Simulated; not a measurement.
Below is the output of a Python script on the program's Python interface that makes a single point from an input typed as a dict of Li₂Mg, space group R32. Write a script that gives it. Settings: PBEsol, PAW, cutoff 470 eV, 5×5×5 k-points, Gaussian smearing of 0.1 eV.

```
Li Mg
1.0
     2.64948    1.52968    5.07694
    -2.64948    1.52968    5.07694
     0.00000   -3.05935    5.07694
Li Mg
4 2
Cartesian
  0.8796 -1.5359 5.0769
  0.8903 1.5297 5.0769
  -1.7699 0.0062 5.0769
  0.0000 0.0000 7.6154
  0.0000 0.0000 12.6853
  0.0000 0.0000 2.5455
```

```console
$ python run_deck.py
free energy      -4636.27641 eV
per atom         -772.71274 eV
SCF iterations   6  (converged: True)
band  energy (eV)  occupation (first spin channel), at k = [0.1, 0.1, 0.1]
   1     -72.7307    2.0000
   2     -72.7280    2.0000
   3     -43.1208    2.0000
   4     -43.1061    2.0000
   5     -43.1061    2.0000
   6     -43.0590    2.0000
   7     -39.6789    2.0000
   8     -39.6789    2.0000
   9     -39.6744    2.0000
  10     -39.6707    2.0000
  11     -39.6606    2.0000
  12     -39.6606    2.0000
  13      -2.3214    2.0000
  14       1.7136    2.0000
  15       3.6969    0.0000
  16       4.0267    0.0000
  17       4.0294    0.0000
  18       4.1979    0.0000
  19       4.4056    0.0000
  20       4.5255    0.0000
  21       4.6913    0.0000
  22       5.3337    0.0000
no band edges reported (a metal, or a gap too narrow for this smearing); Fermi level 2.766 eV
pressure -0.174 GPa
stress tensor, GPa, positive in compression
[[-0.253  0.     0.   ]
 [ 0.    -0.253  0.   ]
 [ 0.     0.    -0.016]]
```

One script that gives this output:

The script, `run_deck.py`:
```python
"""Single point of Li2Mg through the engine session."""

import dft as az
import numpy as np


def main() -> None:
    config = {
        "crystal": {
            "lattice": [
                [2.649479, 1.529677, 5.076936],
                [-2.649479, 1.529677, 5.076936],
                [0.0, -3.059354, 5.076936],
            ],
            "atoms": [
                {"symbol": "Li", "position": [0.331986, 0.0, 0.668014]},
                {"symbol": "Li", "position": [0.668014, 0.331986, 0.0]},
                {"symbol": "Li", "position": [0.0, 0.668014, 0.331986]},
                {"symbol": "Li", "position": [0.5, 0.5, 0.5]},
                {"symbol": "Mg", "position": [0.832872, 0.832872, 0.832872]},
                {"symbol": "Mg", "position": [0.167128, 0.167128, 0.167128]},
            ],
        },
        "kpoints": {"mp_grid": {"grid": [5, 5, 5], "shift": [0.5, 0.5, 0.5]}},
        "hamiltonian": {"xc": "pbesol"},
        "scf": {"occupations": {"method": "gaussian", "width": 0.1}},
        "basis": {"ecutwfc": "470 eV"},
        "output": {"forces": True, "stress": True, "eigenvalues": True},
    }

    res = az.Session.from_dict(config).plan(threads=1).execute()
    summary = res.report

    print(f"free energy      {summary['free_energy_ev']:.5f} eV")
    print(f"per atom         {summary['free_energy_ev'] / len(res.lattice.sites):.5f} eV")
    print(f"SCF iterations   {summary['n_iterations']}  (converged: {summary['converged']})")

    print("band  energy (eV)  occupation (first spin channel), at k =", summary["kpoints_frac"][0])
    for band, (e, occ) in enumerate(zip(summary["eigenvalues_ev"][0], summary["occupations"][0]), start=1):
        print(f"{band:4d} {e:12.4f} {occ:9.4f}")

    edges = summary.get("band_edges_ev")
    if edges:
        print(f"band edges on the mesh: {edges[0]:.3f} and {edges[1]:.3f} eV, gap {edges[1] - edges[0]:.3f} eV")
    else:
        print("no band edges reported (a metal, or a gap too narrow for this smearing); Fermi level", round(summary["fermi_energy_ev"], 3), "eV")

    # the stress is positive in compression
    stress = np.array(summary["stress_gpa"])
    print(f"pressure {np.trace(stress) / 3:.3f} GPa")
    print("stress tensor, GPa, positive in compression")
    print(np.round(stress, 3) + 0.0)


if __name__ == "__main__":
    main()
```

The settings weren't tested for convergence. The computed bands are complete only to about 2.6 eV above the Fermi level. For a metal this k-point mesh is coarse: on a finer one energies can move by several to tens of meV an atom and pressures by half a GPa or more, differences at one mesh by less. An absolute Fermi energy rests on an arbitrary zero of the periodic potential and has no direct meaning. The structure comes from a database of computed cells and needn't be a stable or known phase. Gaps and levels are Kohn-Sham values on a finite set of k-points. Timing: 4 s on 1 thread of Arm Neoverse V2, on a shared host, peak memory 0.4 GiB.
